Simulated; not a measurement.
Wires are cut from relaxed bulk AlP (F-43m, 20.87 Å³/atom, gap on the mesh 1.63 eV); atoms and period are relaxed, and energies count from that bulk.

Method: DFT PBE, scalar-relativistic, plane waves, PAW.

Settings: cutoff 420 eV, Γ-centred mesh 1×1×6 on the computed 12-atom cell, Gaussian smearing of 0.05 eV; collinear spin from starting moments 0.3 0.3 0.3 0.3 0.3 0.3 0.3 0.3 0.3 0.3 0.3 0.3 μB.

Start ([001] wire, 12 host atoms a period):

```xyz
12
Lattice="15.9000 0.0000 0.0000 0.0000 16.2000 0.0000 0.0000 0.0000 5.5068" Properties=species:S:1:pos:R:3 pbc="T T T"
Al    8.6384    8.7884    0.0000
P    10.0151   10.1651    4.1301
Al    8.6384    6.0349    2.7534
Al    8.6384   11.5418    2.7534
P     4.5082    7.4116    1.3767
P    10.0151    7.4116    1.3767
Al    5.8849    8.7884    2.7534
Al   11.3918    8.7884    2.7534
P     7.2616    4.6582    1.3767
P     7.2616   10.1651    1.3767
Al    5.8849    6.0349    0.0000
P     7.2616    7.4116    4.1301
```

What does the relaxation give?

The free energy falls by 584 meV/atom. It ends far from its start (an atom moved by over half a bond, or the period changed much).

```
excess energy (eV per host atom)                      : 0.570
line energy (eV/Å)                                    : 1.557
period (Å)                                            : 4.394
gap on the mesh (eV)                                  : 0
highest filled level or Fermi level under vacuum (eV) : 4.12
size of the moment (μB per cell)                      : 0.00
```

Relaxed structure:
```
CELL_PARAMETERS angstrom
15.90000 0.00000 0.00000
0.00000 16.20000 0.00000
0.00000 0.00000 4.39360
ATOMIC_POSITIONS crystal
Al 0.60267 0.60062 0.25005
P 0.64900 0.64607 0.75005
Al 0.52282 0.40912 0.25001
Al 0.49727 0.63653 0.75003
P 0.30666 0.41244 0.24995
P 0.66668 0.44392 0.25001
Al 0.40743 0.52250 0.25001
Al 0.63911 0.49715 0.75001
P 0.41055 0.31036 0.24993
P 0.44306 0.66365 0.25004
Al 0.37203 0.37456 0.74997
P 0.48272 0.48305 0.74995
```

Each run keeps its start's symmetry and one magnetic start, so lower states can exist.

It took 30 min on 4 threads of Intel(R) Xeon(R) Platinum 8259CL CPU @ 2.50GHz (Skylake/Cascade Lake), on a shared host, peak memory 2 GiB.